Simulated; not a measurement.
# BAsO4: biaxial strain in the a-b plane

An exercise on one series of results from a longer session: the logs are not shown, and one member is left open.

Computed with an electronic-structure code (DFT LDA, scalar-relativistic, plane waves, PAW, unless a step's input says otherwise).

3 further runs of the same task are left out: 3 set aside as unsound or not needed.

**The starting structure**

It takes space group I-4 (No. 82, tetragonal). The conventional cell has a = 4.439 Å, b = 4.439 Å, c = 6.742 Å, α = 90.00°, β = 90.00°, γ = 90.00°. B (site symmetry -4) is surrounded by 4 O at 1.46 Å. Around As (site symmetry -4) lie 4 O at 1.69 Å. O (site symmetry 1) is surrounded by 1 B at 1.46 Å and 1 As at 1.69 Å.

As a file:

```cif
data_structure
_symmetry_space_group_name_H-M 'I-4'
_symmetry_Int_Tables_number 82
_cell_length_a 4.4386
_cell_length_b 4.4386
_cell_length_c 6.7417
_cell_angle_alpha 90.000
_cell_angle_beta 90.000
_cell_angle_gamma 90.000
_cell_volume 132.82
loop_
_atom_site_label
_atom_site_type_symbol
_atom_site_symmetry_multiplicity
_atom_site_Wyckoff_symbol
_atom_site_fract_x
_atom_site_fract_y
_atom_site_fract_z
_atom_site_occupancy
B1 B 2 c 0.00000 0.50000 0.25000 1
As1 As 2 a 0.00000 0.00000 0.00000 1
O1 O 8 g 0.16318 0.27724 0.13278 1
```

The first run:

input.yaml reads:

```yaml
crystal:
  lattice:
    - [4.4385971521, 0.0, 0.0]
    - [0.0, 4.4385971521, 0.0]
    - [0.0, 0.0, 6.7417224187]
  atoms:
    - { symbol: B, position: [0.0, 0.5, 0.25] }
    - { symbol: B, position: [0.5, 0.0, 0.75] }
    - { symbol: As, position: [0.0, 0.0, 0.0] }
    - { symbol: As, position: [0.5, 0.5, 0.5] }
    - { symbol: O, position: [0.1631831981, 0.2772402141, 0.132780464] }
    - { symbol: O, position: [0.7772402141, 0.3368168019, 0.367219536] }
    - { symbol: O, position: [0.8368168019, 0.7227597859, 0.132780464] }
    - { symbol: O, position: [0.2227597859, 0.6631831981, 0.367219536] }
    - { symbol: O, position: [0.6631831981, 0.7772402141, 0.632780464] }
    - { symbol: O, position: [0.2772402141, 0.8368168019, 0.867219536] }
    - { symbol: O, position: [0.3368168019, 0.2227597859, 0.632780464] }
    - { symbol: O, position: [0.7227597859, 0.1631831981, 0.867219536] }
basis:
  ecutwfc: 420
kpoints:
  mp_grid: { grid: [6, 6, 4] }
hamiltonian:
  xc: lda
scf:
  occupations: { method: gaussian, width: 0.02 }
output:
  forces: true
  stress: true
  eigenvalues: true
```

Run with:

```
dft run input.yaml --threads 1 --pin off --max-ram 2560MiB --backend cpu --events-out ev --progress --plain --runs-dir out
```

Among the steps run: Zero strain; The gap over the whole zone; Strain -1.0 %; Band edges over the zone at -1.0 %; The cell strained by +1.0 %; The gap over the whole zone at +1.0 %; At -2.0 %; Seeking the band edges at -2.0 %; At +2.0 %; Seeking the band edges at +2.0 %; At -3.0 %; Band edges over the zone at -3.0 %; The cell strained by +3.0 %; Band edges over the zone at +3.0 %.

One table of the session follows, with a row left open; its other results are not shown here.

Lengths are those of the vectors of the cell that was run; stresses in GPa:

| strain (%) | ΔE (meV/atom) | a (Å) | b (Å) | c (Å) | gap (eV) |
| --- | --- | --- | --- | --- | --- |
| -3.0 | 4.0 | 4.305 | 4.305 | 6.916 | 4.74 |
| -2.0 | 1.7 | 4.350 | 4.350 | 6.857 | 4.74 |
| -1.0 | 0.5 | 4.394 | 4.394 | 6.798 | 4.73 |
| +0.0 | 0.0 | 4.439 | 4.439 | 6.742 | 4.72 |
| +1.0 | ? | ? | ? | ? | ? |
| +2.0 | 1.8 | 4.527 | 4.527 | 6.629 | 4.69 |
| +3.0 | 4.0 | 4.572 | 4.572 | 6.575 | 4.67 |

**Question.** Estimate the row for strain (%) = +1.0.

Worked estimate for «ΔE (meV/atom)». A straight line through the neighbours (0.0, 0.0) and (2.0, 1.8) gives 0.0 + (1.8 − 0.0) × (1.0 − 0.0) / (2.0 − 0.0) = 0.9; a parabola fitted to 4 rows on both sides gives 0.4.

As computed: ΔE (meV/atom): 0.5; a (Å): 4.483; b (Å): 4.483; c (Å): 6.687; gap (eV): 4.71. In «ΔE (meV/atom)» the line misses by +0.4 and the parabola by -0.1.

ΔE is over the unstrained cell. Stress in GPa, positive in compression, on the Cartesian axes of the input. Gaps are Kohn-Sham gaps over the whole zone.

To keep in mind: The gap runs from 4.74 eV at -3.0 % through 4.72 to 4.67 eV at +3.0 %.

Run times: 15 timed runs behind this (inputs of 6 to 12 atoms) needed 22 s to 7.7 min of wall time each (median 3.1 min), on one thread of Arm Neoverse N1 or Arm Neoverse V1. Among them: LDA single point (12 atoms), 22 s; LDA cell relaxation (7 runs, 6 to 12 atoms), 1.9 to 7.7 min each. This isn't a like-for-like benchmark. The hosts were shared, so the times are rough. The program was a development build.
